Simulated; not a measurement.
# KAlH₂CO₅ — 17O NMR of the central transition

Cell: a computed structure from the Materials Project (it need not be an observed phase), atoms as given.

```cif
data_KAlH2CO5
_symmetry_space_group_name_H-M 'Cmcm'
_symmetry_Int_Tables_number 63
_cell_length_a 6.4608
_cell_length_b 12.0013
_cell_length_c 5.7220
_cell_angle_alpha 90.000
_cell_angle_beta 90.000
_cell_angle_gamma 90.000
loop_
_atom_site_label
_atom_site_type_symbol
_atom_site_symmetry_multiplicity
_atom_site_Wyckoff_symbol
_atom_site_fract_x
_atom_site_fract_y
_atom_site_fract_z
K K 4 c 0.5000 0.8467 0.2500
Al Al 4 a 0.0000 0.0000 0.0000
H H 8 g 0.2811 0.9170 0.7500
C C 4 c 0.5000 0.7122 0.7500
O11 O 8 g 0.8039 0.9852 0.7500
O15 O 8 f 0.5000 0.6584 0.9484
O19 O 4 c 0.5000 0.8189 0.7500
```

One atom of each set is listed; the run and its k-mesh use a cell of 20 atoms with edges of 6.81, 6.81, 5.72 Å.

Method: Kohn–Sham DFT, r2SCAN, plane waves and PAW, scalar-relativistic, 500 eV cutoff, Γ-centred 4×4×4 k-points, Fermi–Dirac smearing 0.02 eV.

17O has I = 5/2 and Q = -25.58 mb (Pyykkö 2018); at 16.4 T its Larmor frequency is ν₀ = 94.7 MHz. Only the quadrupole interaction is simulated: positions count from each site's isotropic chemical shift, and J coupling is left out, as are shift anisotropy and dipolar coupling, which fast spinning averages.

(1) Simulate the second-order pattern (fast magic-angle spinning, Gaussian broadening 0.5 kHz) of site O19 (1 C at 1.28 Å; also 2 H at 1.84 Å, 2 K at 2.88 Å).

Answers

(1) The calculation gives C_Q = 8.32 MHz and η = 0.82, so ν_Q = 1.25 MHz and the centre of gravity lies at -56.8 ppm (-5.38 kHz).

```csv
offset (kHz),height
-12.91,0
-12.56,0
-12.21,4
-11.86,8
-11.51,10
-11.16,15
-10.81,19
-10.46,20
-10.11,21
-9.76,22
-9.41,23
-9.06,24
-8.71,25
-8.36,26
-8.01,28
-7.66,30
-7.31,33
-6.96,45
-6.61,78
-6.26,100
-5.91,91
-5.56,88
-5.21,91
-4.86,77
-4.51,63
-4.16,55
-3.81,50
-3.46,46
-3.11,43
-2.76,40
-2.41,38
-2.06,36
-1.71,34
-1.36,33
-1.01,31
-0.66,30
-0.31,25
0.04,10
0.39,1
0.74,0
```

At this cell the principal stresses reach 5 GPa in size with r2SCAN, which can matter for small gradients. The largest force is 0.7 eV/Å, so the atoms aren't at the calculated equilibrium and relaxing them would move these values.

Hardware: 1 thread of Intel Xeon Platinum 8375C CPU @ 2.90GHz (Ice Lake) (x86_64; 16 cores open to the job, memory cap 2.5 GiB, no GPU), a shared host with a load of 0.4 a core. Wall time 43 s, CPU time 43 s, peak memory 1.1 GiB.
